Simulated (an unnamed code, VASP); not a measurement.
# One calculation of VO2, two programs

The input INCAR:

```
SYSTEM = VO2
ALGO = Fast
EDIFF = 1E-7
ENCUT = 520
GGA = PE
ISIF = 2
ISMEAR = 0
ISPIN = 2
LASPH = .True.
LCHARG = .False.
LMAXMIX = 4
LORBIT = 11
LREAL = .False.
LWAVE = .False.
MAGMOM = 2 2 2 2 0 0 0 0 0 0 0 0
NBANDS = 66
NELM = 100
PREC = Accurate
SIGMA = 0.015
```

The input KPOINTS:

```
k-points
0
Gamma
  9 4 4
  0 0 0
```

POSCAR

```
VO2
1.0
    2.9329758316      0.0000000000      0.0000000000
    1.1360450753      7.2714389683      0.0000000000
    1.2852847773     -0.0014234636      7.3028941829
V O
4 8
Direct
    0.3329010000      0.8188680000      0.4814250000
    0.8263880000      0.5185210000      0.8194710000
    0.1736120000      0.4814790000      0.1805290000
    0.6670990000      0.1811320000      0.5185750000
    0.2148120000      0.6341700000      0.9461700000
    0.8240000000      0.9461110000      0.3663330000
    0.7851880000      0.3658300000      0.0538300000
    0.1760000000      0.0538890000      0.6336670000
    0.1300160000      0.2962240000      0.3805010000
    0.5186040000      0.6210170000      0.2937060000
    0.4813960000      0.3789830000      0.7062940000
    0.8699840000      0.7037760000      0.6194990000
```

The input input.yaml:

```yaml
crystal:
  lattice:
    - [2.9329758316, 0.0, 0.0]
    - [1.1360450753, 7.2714389683, 0.0]
    - [1.2852847773, -0.0014234636, 7.3028941829]
  atoms:
    - { symbol: V, position: [0.332901, 0.818868, 0.481425], spin: 2.0 }
    - { symbol: V, position: [0.826388, 0.518521, 0.819471], spin: 2.0 }
    - { symbol: V, position: [0.173612, 0.481479, 0.180529], spin: 2.0 }
    - { symbol: V, position: [0.667099, 0.181132, 0.518575], spin: 2.0 }
    - { symbol: O, position: [0.214812, 0.63417, 0.94617] }
    - { symbol: O, position: [0.824, 0.946111, 0.366333] }
    - { symbol: O, position: [0.785188, 0.36583, 0.05383] }
    - { symbol: O, position: [0.176, 0.053889, 0.633667] }
    - { symbol: O, position: [0.130016, 0.296224, 0.380501] }
    - { symbol: O, position: [0.518604, 0.621017, 0.293706] }
    - { symbol: O, position: [0.481396, 0.378983, 0.706294] }
    - { symbol: O, position: [0.869984, 0.703776, 0.619499] }
hamiltonian:
  xc: pbe
  pseudopotentials: { kind: paw }
magnetization:
  spin_polarized: true
kpoints:
  mp_grid: { grid: [9, 4, 4] }
scf:
  occupations: { method: gaussian, width: 0.015 }
output:
  forces: true
  stress: true
  eigenvalues: true
  write_density: true
  write_potential: true
  elf: true
  volumetric_format: npy
```

The cell comes from a database or a generator and needn't be the stable form of this composition.

Alike in both runs: task single point; functional PBE; k mesh 9 × 4 × 4; occupations gaussian, width 0.015 eV; collinear spin, ferromagnetic start.

|  | VASP | unnamed code |
| --- | --- | --- |
| version | VASP 6.6.1 | unnamed code |
| potentials or method | VASP PAW PBE potentials, release 64 (V_sv, O) | unnamed-code PAW |
| plane-wave cutoff (eV) | 520 | 420 |
| valence electrons in the cell | 100 | 100 |

```csv
,VASP,unnamed code,unnamed code less VASP
gap on the k mesh at the Fermi level (eV),none,none,-
pressure (GPa),-6.3,-7.0,-0.71
largest component of the traceless stress (GPa),3.16,3.02,-0.143
rms of the force components (eV/Å),0.326,0.332,+0.0061
net moment per atom (μB),0.33,0.33,0.000
size of the moment on the site where the two differ most (μB),1.07,0.83,-0.240
```

Site moments also hang on the region over which each program counts them. Atom by atom the forces differ by 0.032 eV/Å (rms over components). A gap of «none» marks a metal or a gap that the smearing closes. With one functional, cell and mesh, what is left measures potentials, basis and numerics.

Caveats: semilocal functionals often make such compounds metallic where correlation or magnetic order opens a gap, which also shifts bond lengths; the pressure holds a Pulay correction of +0.6 GPa for the finite cutoff (unnamed code). With open d or f shells a metallic result of PBE can be an artefact of self-interaction; +U or a hybrid may open a gap.

Cost of the runs:

|  | VASP | unnamed code |
| --- | --- | --- |
| wall time | not given | 134 s |
| run on | 1 core | 4 threads |
| processor | AMD EPYC 9R45 (Zen 5) | Intel Xeon at 2.5 GHz (Skylake/Cascade Lake) |
| launch command | `mpirun -np 1 vasp_std > vasp.out` | `dft run input.yaml --threads 4 --pin off --max-ram 11264MiB --backend cpu --events-out ev --progress --plain --runs-dir out` |

Each time is that of a single run on a shared host, so it is rough. A time includes anything else that the run computed. The unnamed code was a development build. These times show the scale of the cost.
